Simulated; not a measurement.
A run of the program is set up as follows.

The input input.yaml:

```yaml
crystal:
  lattice:
    - [4.49985249, 0.0, 0.0]
    - [0.0, 4.49985249, 0.0]
    - [0.0, 0.0, 6.32643334]
  atoms:
    - { symbol: Te, position: [0.0, 0.0, 0.5] }
    - { symbol: Cd, position: [0.0, 0.5, 0.2323151] }
    - { symbol: Cd, position: [0.5, 0.0, 0.7676849] }
    - { symbol: Se, position: [0.5, 0.5, 0.0] }
hamiltonian:
  xc: pbe
  pseudopotentials: { kind: paw }
kpoints:
  mp_grid: { grid: [6, 6, 4] }
scf:
  occupations: { method: fixed }
output:
  eigenvalues: true
dielectric:
  method: response
```

Potentials or basis: built-in PAW.

Launch:

```console
$ dft run input.yaml --threads 2 --pin off --max-ram 5632MiB --backend cpu --events-out ev --progress --plain --runs-dir out
```

(1) Predict the electronic dielectric tensor (diagonal).

(2) Estimate the Born charges (mean of the diagonal).

(3) Predict the band gap on the k mesh.

Answers

(1) 8.72, 8.72, 8.64.

(2) Te -2.10; Cd +2.28; Se -2.47 e.

(3) 0.46 eV, direct.

Caveat: the gap is small at this level, which inflates the dielectric constant; spin-orbit coupling is left out, which moves the levels of the heavy elements.
